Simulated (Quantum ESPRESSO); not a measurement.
TiPbO3:

```
CELL_PARAMETERS angstrom
3.96905 0.00000 0.00000
0.00000 3.96905 0.00000
0.00000 0.00000 3.96905
ATOMIC_POSITIONS crystal
Pb 0.00000 0.00000 0.00000
Ti 0.50000 0.50000 0.50000
O 0.00000 0.50000 0.50000
O 0.50000 0.50000 0.00000
O 0.50000 0.00000 0.50000
```

Measurements of this composition are mostly on another form, of space group No. 99.

```yaml
Program: Quantum ESPRESSO 7.5
Task: single point
Functional: PBE
Potentials_or_basis: SSSP 1.3 efficiency PBE
Cutoff: 748 eV
Density_cutoff: 5987 eV
k_mesh: 7 × 7 × 7
Occupations: fermi-dirac, width 0.05 eV
Spin: no spin polarisation
```

On this cell: pressure -0.5 GPa; largest force zero by symmetry; band gap on the k mesh 1.85 eV, indirect (least direct gap 1.86 eV).

The same run follows on a disturbed copy (atoms moved at random, drawn with an rms of 0.05 Å):

```xyz
5
Lattice="3.9690 0.0000 0.0000 0.0000 3.9690 0.0000 0.0000 0.0000 3.9690" Properties=species:S:1:pos:R:3 pbc="T T T"
Pb    0.0297   -0.0261   -0.0189
Ti    2.0002    1.9998    2.0428
O    -0.0168    2.0081    2.0002
O     1.9948    1.9656   -0.0405
O     2.0020   -0.0070    2.0060
```

**Question.** What changes?

**Answer.** The energy moves by +3.5 meV/atom; pressure 0.4 GPa; largest force 0.421 eV/Å; band gap on the k mesh 1.89 eV, indirect (least direct gap 1.91 eV).

Forces on the atoms (eV/Å):
```
Pb  -0.035  0.055  0.092
Ti   0.110 -0.047 -0.028
O    0.244 -0.081 -0.219
O   -0.147  0.051  0.391
O   -0.172  0.022 -0.236
```

Stress tensor (GPa, compression positive):
```
 0.15 -0.05 -0.10
-0.05  0.11  0.06
-0.10  0.06  1.03
```

Caveats: spin-orbit coupling is left out, which as a rule narrows the gap of such compounds by several tenths of an eV; an odd mesh through Γ misses points on the zone boundary, where band edges often lie.

Cost: of two timed runs behind this (PBE single point; inputs of 5 atoms), the shorter took 77 s of wall time and the longer 5.9 min, on one thread of Arm Neoverse V1. Launch command: `OMP_NUM_THREADS=1 pw.x -in pw.in > pw.out`. The hosts were shared, so the times are rough.
